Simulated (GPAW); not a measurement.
Crystal: SiC (Moissanite).

```
Si C
1.0
     3.07600    0.00000    0.00000
    -1.53800    2.66389    0.00000
     0.00000    0.00000    5.04800
Si C
2 2
Cartesian
  1.5380 0.8880 2.5240
  0.0000 1.7759 0.0000
  1.5380 0.8880 4.4675
  0.0000 1.7759 1.9435
```

```yaml
Program: GPAW 26.7.0
Task: relaxation of cell and atoms
Functional: PBEsol
Dispersion: D3
Potentials_or_basis: PAW data sets generated in the run's folder for this functional
Cutoff: 800 eV
Basis: pw
k_mesh: 7 × 7 × 4
Occupations: fermi-dirac, width 0.05 eV
Spin: no spin polarisation
```

At the start: pressure -0.2 GPa; volume 10.34 Å³/atom.

Problem. How do energy, volume and symmetry change on relaxing?

Solution. Over 6 steps the energy falls by 9.0 meV/atom and the volume is 10.32 Å³/atom (-0.2 %); space group P6_3mc (No. 186, to 0.05 Å).

Step by step:
```tsv
step	energy change (eV)	largest force (eV/Å)	pressure (GPa)	volume (Å³)
1	0.0000	0.7517	-0.15	41.36
2	-0.0259	0.4107	-0.32	41.36
3	-0.0356	0.0458	-0.29	41.34
4	-0.0358	0.0053	-0.26	41.33
5	-0.0358	0.0088	-0.21	41.32
6	-0.0359	0.0067	0.04	41.28
```

Final structure:
```cif
data_structure
_symmetry_space_group_name_H-M 'P 1'
_symmetry_Int_Tables_number 1
_cell_length_a 3.0745
_cell_length_b 3.0745
_cell_length_c 5.0425
_cell_angle_alpha 90.000
_cell_angle_beta 90.000
_cell_angle_gamma 120.000
_cell_volume 41.28
loop_
_atom_site_label
_atom_site_type_symbol
_atom_site_fract_x
_atom_site_fract_y
_atom_site_fract_z
_atom_site_occupancy
Si1 Si 0.66667 0.33333 0.50449 1
Si2 Si 0.33333 0.66667 0.00449 1
C1 C 0.66667 0.33333 0.88051 1
C2 C 0.33333 0.66667 0.38051 1
```

Caveat: the real-space grid changes only in steps as the cell moves.

Time and hardware: the PBEsol+D3 cell relaxation behind this (4 atoms in its input) took 1.7 min on one thread of Arm Neoverse V1. The host was shared with other jobs.
